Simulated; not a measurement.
CaI2 built on the CdI2 prototype, relaxed with r2SCAN+rVV10, was run in a plane-wave code under altered settings. All numbers are computed, without spin polarisation but where a row says otherwise.

```
CELL_PARAMETERS angstrom
4.46800 0.00000 0.00000
-2.23400 3.86940 0.00000
0.00000 0.00000 6.97318
ATOMIC_POSITIONS crystal
Ca 0.00000 0.00000 0.00000
I 0.33333 0.66667 0.25409
I 0.66667 0.33333 0.74591
```

The base run's other keys:
```yaml
kpoints:
  mp_grid: { grid: [6, 6, 4] }
hamiltonian:
  xc: pbesol
scf:
  occupations: { method: fixed }
  n_extra_bands: 4
```

It takes 6 iterations with 2357 plane waves at 420 eV and 24 k points, and leaves a mean stress of -0.44 GPa. The gap over this mesh is 3.397 eV. It ran on 4 threads of Arm Neoverse N1, with other jobs on the host.

Outcomes, with energy and stress as changes against the base:

| setting | outcome | ΔF (meV/atom) | Δ mean stress (GPa) | gap on the mesh (eV) | iterations | wall time |
| --- | --- | --- | --- | --- | --- | --- |
| basis.ecutwfc: 350 | converged, warned | +1.9 | 0.00 | 3.398 | 6 | 1.7 s |
| scf.occupations: fermi_dirac 0.001 | converged | 0.0 | 0.00 | 3.397 | 7 | 2.4 s |
| basis.ecutwfc: 900 | converged | -0.9 | 0.00 | 3.397 | 6 | 5.5 s |
| scf.occupations: cold 0.001 | converged | 0.0 | 0.00 | 3.397 | 7 | 2.4 s |
| scf.occupations: fermi_dirac 0.05 | converged | 0.0 | 0.00 | 3.397 | 7 | 2.3 s |
| scf.occupations: methfessel_paxton 0.001 | converged | 0.0 | 0.00 | 3.397 | 7 | 2.4 s |
| scf.convergence.dr2_threshold: 1e-12 | converged | 0.0 | 0.00 | 3.397 | 11 | 3 s |
| accuracy: low | converged | 0.0 | 0.00 | 3.397 | 6 | 2.3 s |
| scf.mixing.preconditioner: none | converged | 0.0 | 0.00 | 3.397 | 6 | 2.3 s |
| basis.xc_grid: 3 | converged | 0.0 | 0.00 | 3.397 | 6 | 2.3 s |
| scf.occupations: cold 0.05 | converged | 0.0 | 0.00 | 3.397 | 7 | 2.3 s |
| basis.ecutwfc: 500 | converged | -0.7 | 0.00 | 3.397 | 6 | 2.5 s |
| scf.occupations: cold 0.5 | converged | 0.0 | 0.00 | 3.397 | 7 | 2.3 s |
| hamiltonian.dispersion: rvv10 | refused | – | – | – | – | 0.04 s |

A dash marks a value that wasn't obtained or can't be compared. Stress is positive in compression. The base took 2.2 s.

- basis.ecutwfc: 350. 1797 plane waves in place of 2357. The free energy moves by +1.9 meV an atom, the mean stress by 0.00 GPa and the gap on the mesh by 0.000 eV (to 3.398). The basis is too small: these are errors of the cutoff. Warned: cutoff below recommended.
- hamiltonian.dispersion: rvv10. The input is refused before any iteration. Error: inconsistent input (hamiltonian.dispersion, hamiltonian.xc): `dispersion: rvv10` has no transferable b for PBE exchange — Sabatini et al. (2013) fitted b=6.3 to rPW86, and the PBE refits of Peng & Perdew (2017) are task-dependent (b=6.6 S22 / b=10.0 layered). Use `xc: {exchange: rpw86, correlation […]

Within 1 meV an atom, 0.1 GPa and 0.005 eV of the base stay: scf.occupations: fermi_dirac 0.001; basis.ecutwfc: 900; scf.occupations: cold 0.001; scf.occupations: fermi_dirac 0.05; scf.occupations: methfessel_paxton 0.001; scf.convergence.dr2_threshold: 1e-12; accuracy: low; scf.mixing.preconditioner: none; basis.xc_grid: 3; scf.occupations: cold 0.05; basis.ecutwfc: 500; scf.occupations: cold 0.5.

Spin-orbit coupling is left out, which matters wherever the heavy atoms make up the band edges.
